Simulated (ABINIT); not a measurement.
Crystal: HfS3.

```xyz
8
Lattice="5.1340 0.0000 0.0000 0.0000 3.5989 0.0000 -1.2059 0.0000 9.0895" Properties=species:S:1:pos:R:3 pbc="T T T"
Hf    3.2474    0.8997    3.1690
Hf    0.6807    2.6992    5.9205
S     2.2129    2.6992    1.6184
S     1.7153    0.8997    7.4711
S     3.2481    2.6992    5.0165
S     0.6800    0.8997    4.0730
S    -0.3530    0.8997    7.4699
S     4.2811    2.6992    1.6196
```

The cell is a database's computed one.

Base run:

* Program: ABINIT 10.8.3 (patched build)
* Functional: LDA
* Potentials or basis: JTH PAW LDA v2.0
* Cutoff: 544 eV
* k mesh: 5 × 7 × 3
* Occupations: fermi-dirac, width 0.05 eV
* Spin: no spin polarisation

Its results: band gap on the k mesh 0.95 eV, indirect (least direct gap 0.99 eV); pressure -4.4 GPa; largest force 0.305 eV/Å.

**Question.** The run is repeated on the same cell with these changes: functional from LDA to PBEsol; potentials or basis from JTH PAW LDA v2.0 to JTH PAW PBE v2.0. What comes out?

**Answer.** Band gap on the k mesh 1.01 eV, indirect (least direct gap 1.04 eV); pressure -1.9 GPa; largest force 0.308 eV/Å.

Caveats: spin-orbit coupling is left out, which moves the levels of the heavy elements; the PAW data sets were made with another functional, which shifts forces and pressure a little (some runs); this functional lacks dispersion, which binds the layers, so the pressure and a relaxed spacing across them are unreliable (some runs).

Wall time of the runs with 8 atoms in the input: LDA band structure, 30 min; PBEsol band structure, 31 min. They ran on one thread of Arm Neoverse V1. Launch command: `abinit run.abi > log 2>&1`. This isn't a like-for-like benchmark. The hosts were shared with other jobs, which can slow a run.
